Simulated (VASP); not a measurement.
**Bi2Te3: phonons with LDA**

The system is Bi2Te3, a slab with vacuum.

```
Te Bi
1.0
     4.33338    0.00000    0.00000
    -2.16669    3.75281    0.00000
     0.00000    0.00000   35.71876
Te Bi
6 4
Direct
  0.00000 0.00000 0.25554
  0.66667 0.33333 0.35950
  0.33333 0.66667 0.46432
  0.66667 0.33333 0.53568
  0.33333 0.66667 0.64050
  0.00000 0.00000 0.74446
  0.33333 0.66667 0.30313
  0.00000 0.00000 0.41579
  0.00000 0.00000 0.58421
  0.66667 0.33333 0.69687
```

```json
{"Program": "VASP 6.6.1", "Task": "phonons", "Functional": "LDA", "Potentials or basis": "VASP PAW LDA potentials, release 64 (Te, Bi_d)", "Cutoff": "600 eV", "k mesh": "9 × 9 × 1", "Occupations": "gaussian, width 0.03 eV", "Spin": "no spin polarisation", "By perturbation theory": "no", "Further INCAR settings": "ALGO = Normal; EDIFF = 1e-08; IBRION = 6; POTIM = 0.015; NSW = 1"}
```

| Item | Value |
| --- | --- |
| Highest phonon frequency at Γ, LO-TO splitting left out | 147 cm⁻¹ |

Phonon frequencies in cm⁻¹ (negative: imaginary):
```tsv
q point	frequencies
(0.000, 0.000, 0.000)	0 0 0 15 15 21 38 38 40 40 55 61 76 76 86 86 102 102 104 104 108 108 113 113 116 117 142 144 147 147
```

It took 100 min on 4 MPI ranks on Intel(R) Xeon(R) 6975P-C (Granite Rapids), on a shared host, peak memory 2.3 GiB a rank.
